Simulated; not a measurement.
# TaW (Cmmm): reference runs

Reference runs on TaW: the cell as given and a disturbed copy.

Everything below comes from runs of the program. Logs are shortened: lines on timing, memory, paths and dates and some standing lists are left out, and cuts for length are marked.

## Step 1: Starting point

It takes space group Cmmm (No. 65, orthorhombic). Conventional cell: a = 3.228 Å, b = 4.614 Å, c = 4.521 Å, α = 90.00°, β = 90.00°, γ = 90.00°. W (site symmetry mmm) is surrounded by 4 Ta at 2.78 Å and 4 W at 2.82 Å. Around Ta (site symmetry mmm) lie 4 W at 2.78 Å and 4 Ta at 2.82 Å.

The cell comes from a database or a generator and needn't be the stable form of this composition.

## Step 2: Single point, PBEsol

The input, input.yaml:

```yaml
crystal:
  lattice:
    - [1.61412879, -2.3070255, 0.0]
    - [1.61412879, 2.3070255, 0.0]
    - [0.0, 0.0, 4.52139841]
  atoms:
    - { symbol: W, position: [0.5, 0.5, 0.5] }
    - { symbol: Ta, position: [0.0, 0.0, 0.0] }
hamiltonian:
  xc: pbesol
  pseudopotentials: { kind: paw }
kpoints:
  mp_grid: { grid: [10, 10, 6] }
scf:
  occupations: { method: fermi_dirac, width: 0.05 }
output:
  forces: true
  stress: true
  eigenvalues: true
```

Potentials or basis: built-in PAW.

Launch:

```
$ dft run input.yaml --threads 2 --pin off --max-ram 5632MiB --backend cpu --events-out ev --progress --plain --runs-dir out
```

The log of the run:

```text
Warning: RAYON_NUM_THREADS=2 ignored (pool sized by the plan → 2); use --threads N
Engine: dft, x86_64-unknown-linux-gnu
Pseudopotentials: kind: paw
Pseudopotential: W, paw, valence charge 14, recommended cutoff 420 eV (normal), W.paw
Pseudopotential: Ta, paw, valence charge 13, recommended cutoff 420 eV (normal), Ta.paw
Functional definition: PBEsol
  exchange = pbesol_x
  correlation = pbesol_c
Crystal: 2 atoms, lattice volume = 33.674 Å³
Basis set: ecut = 420 eV, 649 PW (Γ), exchange–correlation on 40×40×64 points (8 copies of the dense FFT grid, shifted against one another)
Bands: 18, of which v1, the nominal top of the filled ones, is band 14 counted from 1 (13 counted from 0)
Symmetry: 8 space group operations
Space group: Cmmm (ITA 65), of the structure as read, at distance tolerance 3.2e-5 Å
k-points: 124 of 600
Non-local potential: W, projectors of the file, l = 0: 3, l = 1: 2, l = 2: 2, l = 3: 1
Non-local potential: Ta, projectors of the file, l = 0: 3, l = 1: 2, l = 2: 2, l = 3: 1
PAW form: soft (Blöchl's): semilocal exchange-correlation on the pseudo side does not see the compensation charge
PAW frozen core: W, regenerated for the run's functional, and the local potential with it (the file was generated under x = pbe(κ = 0.804, μ = 0.2195149727645171), c = pbe(β = 0.06672455060314922))
PAW frozen core: Ta, regenerated for the run's functional, and the local potential with it (the file was generated under x = pbe(κ = 0.804, μ = 0.2195149727645171), c = pbe(β = 0.06672455060314922))
PAW one-centre angular grid: W, 590 points (default); XC on 64 Gauss nodes
PAW one-centre angular grid: Ta, 590 points (default); XC on 64 Gauss nodes
Initial density: superposition of atomic densities (neutral atoms: chi_scale 0, normalization atom), corrected by the library's trained network
Initial wavefunctions: pseudopotential atomic-orbital guess
Functional: x = pbesol(κ = 0.804, μ = 0.12345679012345678), c = pbesol(β = 0.046)
SCF iter   1: F=—  HF=-20063.195709 eV  |F-HF|=—  |Δ(HF+E_count)|=         —  Δρ=3.56e-3  dr2=2.42e-3  ethr=1.77e-3  ⟨swp⟩=5.5  Hψ=9765  notcnv=0
preconditioner: auto → none  [metal: Δε(μ)=0.004 eV  Ē_g=5.619 eV  σ=0.050 eV  W_gap=0.02  n_scr=6 (ndim 8)  ℏωp=21.2 eV  f_vac=0.000  D(μ)=1.76/eV (n_scr^D=22)  sad-step TF]
SCF iter   2: F=—  HF=-20063.196329 eV  |F-HF|=—  |Δ(HF+E_count)|=   6.19e-4  Δρ=2.14e-3  dr2=1.03e-3  ethr=8.98e-6  ⟨swp⟩=1.7  Hψ=3691  notcnv=0
SCF iter   3: F=—  HF=-20063.196142 eV  |F-HF|=—  |Δ(HF+E_count)|=   1.87e-4  Δρ=2.75e-4  dr2=1.79e-5  ethr=3.81e-6  ⟨swp⟩=2.0  Hψ=2826  notcnv=0
SCF iter   4: F=—  HF=-20063.196134 eV  |F-HF|=—  |Δ(HF+E_count)|=   7.84e-6  Δρ=7.14e-5  dr2=5.13e-7  ethr=6.62e-8  ⟨swp⟩=2.0  Hψ=3687  notcnv=0
iter 5 did not close the SCF: its close was put off for the readings that it lacked (scf_convergence_deferred on its scf_iter line)
SCF iter   5: F=-20063.196134 eV  HF=-20063.196134 eV  |F-HF|=3.40e-9  |Δ(HF+E_count)|=   1.47e-8  Δρ=8.82e-6  dr2=8.92e-9  ethr=1.90e-9  ⟨swp⟩=2.1  Hψ=3240  notcnv=0
SCF iter   6: F=-20063.196134 eV  HF=-20063.196134 eV  |F-HF|=2.73e-10  |Δ(HF+E_count)|=   1.07e-9  Δρ=2.05e-6  dr2=6.09e-10  ethr=3.30e-11  ⟨swp⟩=2.4  Hψ=7312  notcnv=0
SCF 1 converged in 6 iterations: F = -20063.196134 eV  dr2 = 6.09e-10
SCF converged after 6 iterations
Free energy (F): -20063.196134 eV
Harris-Foulkes:  -20063.196134 eV  (|F-HF|=2.73e-10)
Internal energy: -20063.182196 eV  (E = F + TS)
E sigma→0 (E₀):  -20063.189165 eV
Entropy (-TS):   -0.013938 eV (-6.969 meV/atom)
Fermi energy:    20.106124 eV
--- Per-component energies (eV) ---
  E_band       = -189.506879
  E_kinetic    = 815.914234
  E_local      = -1159.916763  (includes V_loc(G=0)·N_el)
  E_nonlocal   = 21.374740
  E_hartree    = 409.006337
  E_xc         = -482.024925
  E_vxc        = -442.233651  (∫ρ·V_xc dr)
  E_paw        = -16708.857245  (= ΣΔE_a)
  E_vpaw       = -242.657831  (= ΣTr[D̂ρ^β])
  E_aug_tail   = 0.000076  (compensation charges beyond the density's cutoff)
  E_ewald      = -2959.114090
  E_core_change = 0.435439  (= ΣΔE_core)
  E_smearing   = -0.013938  (= −TS)
  E_closure    = -0.000000  (closes the sum)
  Σ components = -20063.196134   (vs F -20063.196134, Δ=0.00e0)
--- Forces (eV/Å), atoms counted from 1 ---
  atom   1  W     -0.00000000     0.00000000     0.00000000
  atom   2  Ta     0.00000000     0.00000000     0.00000000
  max |Σ_I F_I| component: 1.26e-29 eV/Å
--- Stress (GPa, compression-positive) ---
       -4.611867       0.000000       0.000000
        0.000000      -5.556828       0.000000
        0.000000       0.000000      -4.799821
  P = ⅓ Tr σ = -4.9895 GPa (-49.895 kbar)
--- Band table (eV; the first three rows and the last of 124) ---
  k-point 0: bands = ["-53.1791", "-46.7826", "-17.5392", "-17.1409", "-16.9675", "-13.3068", "-12.9214", "-12.7333", "11.6993", "15.1578", "17.8721", "20.0086", "20.1791", "20.5005", "21.8405", "22.9028", "23.1250", "24.1301"]
  k-point 1: bands = ["-53.1790", "-46.7830", "-17.5194", "-17.1391", "-16.9675", "-13.3407", "-12.9256", "-12.7332", "12.0278", "15.1731", "17.9877", "20.1573", "20.3014", "20.3262", "20.9746", "22.8210", "23.0883", "23.9862"]
  k-point 2: bands = ["-53.1788", "-46.7836", "-17.4791", "-17.1354", "-16.9675", "-13.4093", "-12.9340", "-12.7331", "12.9244", "14.9802", "18.2938", "19.6355", "19.8355", "20.1881", "21.2323", "22.3389", "23.0169", "23.6954"]
  k-point 123: bands = ["-53.0946", "-46.6593", "-17.8337", "-17.4833", "-17.3055", "-13.9062", "-13.4066", "-13.2210", "16.3937", "16.8941", "17.4754", "17.8491", "20.2712", "20.9156", "21.2160", "21.9400", "25.8398", "27.8006"]
```

Run time: 1.6 s. Hardware: 2 threads of Intel Xeon Platinum 8375C at 2.90GHz (Ice Lake), shared host; peak memory 0.43 GiB.

Results:

```yaml
Free_energy: -20063.1961 eV
Pressure: -5.0 GPa
Band_gap_on_the_k_mesh: none (metal or under the smearing width)
```

Stress tensor (GPa, compression positive):
```
-4.61  0.00  0.00
 0.00 -5.56  0.00
 0.00  0.00 -4.80
```

Levels at points of the mesh, in eV from the Fermi level:
```
              k point  band 10  band 11  band 12  band 13  band 14  band 15  band 16  band 17  band 18
   (0.00, 0.00, 0.00)    -4.95    -2.23    -0.10     0.07     0.39     1.73     2.80     3.02     4.02
  (0.00, 0.00, -0.50)    -5.80    -1.57    -0.85    -0.59    -0.13     2.05     2.10     2.88     3.40
  (0.00, -0.50, 0.00)    -3.35    -2.13    -1.62    -1.20    -0.80     2.32     3.56     3.70     5.18
 (0.00, -0.50, -0.50)    -4.90    -2.40    -1.99     1.36     1.77     2.99     3.20     4.43     5.03
 (-0.50, -0.50, 0.00)    -4.48    -4.46    -2.26     1.38     3.50     4.58     5.62     6.39     6.70
(-0.50, -0.50, -0.50)    -3.21    -2.63    -2.26     0.17     0.81     1.11     1.83     5.73     7.69
```

Caveat: the PAW data sets come from PBE, with cores solved anew for the run's functional, which leaves a small shift of forces and pressure. Spin-orbit coupling is left out, which matters for the levels of Ta, W.

## Step 3: Single point, PBEsol (atoms moved at random, drawn with an rms of 0.05 Å)

Edit input.yaml of step 2 so:

```diff
@@ -6,4 +6,4 @@
   atoms:
-    - { symbol: W, position: [0.5, 0.5, 0.5] }
-    - { symbol: Ta, position: [0.0, 0.0, 0.0] }
+    - { symbol: W, position: [0.505684, 0.511842, 0.510714] }
+    - { symbol: Ta, position: [0.00228, 0.008619, 0.00728] }
 hamiltonian:
```

Potentials or basis: built-in PAW.

Launch:

```
$ dft run input.yaml --threads 2 --pin off --max-ram 5632MiB --backend cpu --events-out ev --progress --plain --runs-dir out
```

Wall time 5.1 s (2 threads of Intel Xeon Platinum 8375C at 2.90GHz (Ice Lake), shared host); peak memory 0.53 GiB.

The run converged. Its results:

| Item | Value |
| --- | --- |
| Free energy | -20063.1942 eV |
| Pressure | -5.0 GPa |
| Largest force | 0.204 eV/Å |
| Band gap on the k mesh | none (metal or under the smearing width) |

Forces in eV/Å, atoms in the order of the input:
```
W   -0.099  0.003 -0.178
Ta   0.099 -0.003  0.178
```

Stress tensor (GPa, compression positive):
```
-4.56  0.00  0.02
 0.00 -5.53  0.00
 0.02  0.00 -4.77
```

Levels at points of the mesh, in eV from the Fermi level:
| k point | band 11 | band 12 | band 13 | band 14 | band 15 | band 16 | band 17 | band 18 |
| --- | --- | --- | --- | --- | --- | --- | --- | --- |
| (0.00, 0.00, 0.00) | -2.24 | -0.10 | 0.07 | 0.39 | 1.74 | 2.80 | 3.02 | 4.02 |
| (0.00, 0.00, -0.50) | -1.57 | -0.86 | -0.59 | -0.12 | 2.05 | 2.09 | 2.88 | 3.40 |
| (0.00, -0.50, 0.00) | -2.13 | -1.62 | -1.20 | -0.80 | 2.32 | 3.55 | 3.70 | 5.18 |
| (0.00, -0.50, -0.50) | -2.41 | -2.00 | 1.36 | 1.77 | 2.99 | 3.20 | 4.42 | 5.02 |
| (-0.50, 0.00, 0.00) | -2.13 | -1.62 | -1.20 | -0.80 | 2.32 | 3.55 | 3.70 | 5.18 |
| (-0.50, 0.00, -0.50) | -2.41 | -2.00 | 1.36 | 1.77 | 2.99 | 3.20 | 4.42 | 5.02 |
| (-0.50, -0.50, 0.00) | -4.46 | -2.26 | 1.38 | 3.50 | 4.58 | 5.62 | 6.39 | 6.69 |
| (-0.50, -0.50, -0.50) | -2.63 | -2.25 | 0.16 | 0.80 | 1.12 | 1.84 | 5.73 | 7.69 |

Caveat: the PAW data sets come from PBE, with cores solved anew for the run's functional, which leaves a small shift of forces and pressure.
